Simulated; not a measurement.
## Sn: one input, then a changed one

The cell is the one relaxed in the Materials Project (mp-117), not relaxed further here; entries there can be hypothetical. The listed cell was then made from it by scaling, straining or moving an atom.

First run: DFT, r2SCAN, all-electron LAPW, scalar-relativistic.

Command: `dft run input.yaml --threads 1 --pin off --max-ram 2048MiB --backend cpu --events-out ev --progress --plain --runs-dir out` The run took 13 s on 1 thread of Arm Neoverse V1, with other jobs on the host.

```yaml
crystal:
  lattice:
    - [0.0, 3.3121368811, 3.3121368811]
    - [3.3121368811, 0.0, 3.3121368811]
    - [3.3121368811, 3.3121368811, 0.0]
  atoms:
    - { symbol: Sn, position: [0.5, 0.5, 0.5] }
    - { symbol: Sn, position: [0.75, 0.75, 0.75] }
kpoints:
  mp_grid: { grid: [9, 9, 9] }
scf:
  occupations: { method: fermi_dirac, width: 0.08 }
hamiltonian:
  xc: r2scan
  pseudopotentials: { kind: all_electron, lapw: { basis_error: 0.001 } }
output:
  forces: true
  stress: true
  eigenvalues: true
```

Result: converged; pressure -1.03 GPa; no gap on the k mesh; 6 SCF iterations.

Spin–orbit coupling is left out, though it moves levels of the heavy atoms by tenths of an eV or more.

A second run of a changed input logged this at its end:

```
Error: inconsistent input (scf.n_extra_bands, scf.occupations.method): n_bands = 22 leaves no empty band above the 22 bands per channel that the deck's 44 electrons occupy, and the occupations search for the Fermi level (a smearing at a finite width, or tetrahedra): a level found among occupied bands alone can fill a metal as an insulator; raise scf.n_extra_bands until at least 23 bands are solved (omitted, it auto-derives to 29) (see scf.n_extra_bands in the input reference)
```

Task: What was wrong with the input?

Result: Too few bands, by this change (others could give a like log):
```diff
@@ -10,5 +10,7 @@
   mp_grid: { grid: [9, 9, 9] }
 scf:
-  occupations: { method: fermi_dirac, width: 0.08 }
+  occupations: { method: fermi_dirac, width: 0.3 }
+  n_extra_bands: 0
+  max_iter: 80
 hamiltonian:
   xc: r2scan
```
